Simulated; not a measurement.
Ge on a Sc site + Sc on a Ge site in GdScGe

Computed with a plane-wave PAW code (scalar-relativistic, PAW set soft_2): PBE, collinear spin, 420 eV cutoff, k-mesh 3×3×3.

The relaxed host crystal (no gap at this level of theory):

```cif
data_structure
_symmetry_space_group_name_H-M 'P 1'
_symmetry_Int_Tables_number 1
_cell_length_a 8.4216
_cell_length_b 8.4216
_cell_length_c 8.4216
_cell_angle_alpha 150.696
_cell_angle_beta 150.696
_cell_angle_gamma 41.921
_cell_volume 142.75
loop_
_atom_site_label
_atom_site_type_symbol
_atom_site_fract_x
_atom_site_fract_y
_atom_site_fract_z
_atom_site_occupancy
Gd1 Gd 0.67738 0.67738 0.00000 1
Gd2 Gd 0.32262 0.32262 0.00000 1
Ge1 Ge 0.12556 0.12556 0.00000 1
Ge2 Ge 0.87444 0.87444 0.00000 1
Sc1 Sc 0.50000 0.00000 0.50000 1
Sc2 Sc 0.00000 0.50000 0.50000 1
```

Supercell of 24 atoms, rows of the matrix [[-1,0,0],[0,-2,-2],[2,0,2]] times the cell vectors; Ge on a Sc site at (0.500, 0.000, 0.500); Sc on a Ge site at (0.126, -0.874, 0.000) in fractions of the cell above. Atoms are relaxed at the host's cell, from a start shaken by 0.03 Å near the defect.

Distances from the Ge atom (Å), by shell of the perfect crystal:

```
shell  perfect crystal    relaxed, charge 0
 4 Ge             2.90  3.05 (2.82 to 3.30)
 4 Sc             3.01  2.81 (2.80 to 2.83)
 4 Gd             3.51  3.43 (3.26 to 3.64)
```

```csv
charge,moment of the cell (μB),gap of the cell on the mesh (eV)
0,60.69,0.00
```

At charge 0 the unpaired electrons sit on atoms with moments (μB): 8 Gd of 7.08 to 7.19.

Formation energy of the neutral defect: 3.60 eV; no atoms are exchanged with the outside, so it hangs on no chemical potential.

Caveats: Gd without a U keeps its half-filled shell, but its 4f levels lie too near the Fermi level; open f or d shells may hold a state above the lowest; small supercell, so energies and levels can be off by tenths of an eV; one random start near the defect, so other minima are possible.

Wall-clock times, where recorded: PBE single point (24 atoms), 89 s; PBE cell relaxation (6 atoms), 2.2 min; PBE relaxation (24 atoms), 24 min. They ran on 8 threads of Arm Neoverse V1. Launch command: `dft run input.yaml --threads 8 --pin off --max-ram 14336MiB --backend cpu --events-out ev --progress --plain --runs-dir out`. Each time covers all that its run computed. The machines were shared, so the times are rough. The program was a development build.
